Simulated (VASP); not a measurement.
YAs:

```xyz
2
Lattice="0.0000 2.9050 2.9050 2.9050 0.0000 2.9050 2.9050 2.9050 0.0000" Properties=species:S:1:pos:R:3 pbc="T T T"
Y     2.9050    2.9050    2.9050
As    0.0000    0.0000    0.0000
```

- Program: VASP 6.6.1
- Task: single point
- Functional: PBE
- Potentials or basis: VASP PAW PBE potentials, release 64 (Y_sv, As)
- Cutoff: 520 eV
- k mesh: 8 × 8 × 8
- Occupations: fermi-dirac, width 0.05 eV
- Spin: no spin polarisation

On this cell: pressure 0.6 GPa; largest force zero by symmetry; band gap on the k mesh none (metal or under the smearing width).

The same run follows on a disturbed copy (atoms moved at random, drawn with an rms of 0.05 Å):

```xyz
2
Lattice="0.0000 2.9050 2.9050 2.9050 0.0000 2.9050 2.9050 2.9050 0.0000" Properties=species:S:1:pos:R:3 pbc="T T T"
Y     2.9197    2.9302    2.9220
As    0.0013    0.0209    0.0325
```

**Question.** What does the disturbed cell give?

**Answer.** The energy (extrapolated to zero smearing) moves by +0.6 meV/atom; pressure 0.6 GPa; largest force 0.106 eV/Å; band gap on the k mesh none (metal or under the smearing width).

Forces in eV/Å, atoms in the order of the input:
```
Y   -0.068 -0.022  0.079
As   0.068  0.022 -0.079
```

Of two timed runs behind this (PBE single point; inputs of 2 atoms), the shorter needed 19 s of wall time and the longer 2.3 min, on one MPI rank of Intel Xeon Platinum 8488C (Sapphire Rapids). Launch command: `mpirun -np 1 vasp_std > vasp.out`. The hosts were shared with other jobs, which can slow a run.
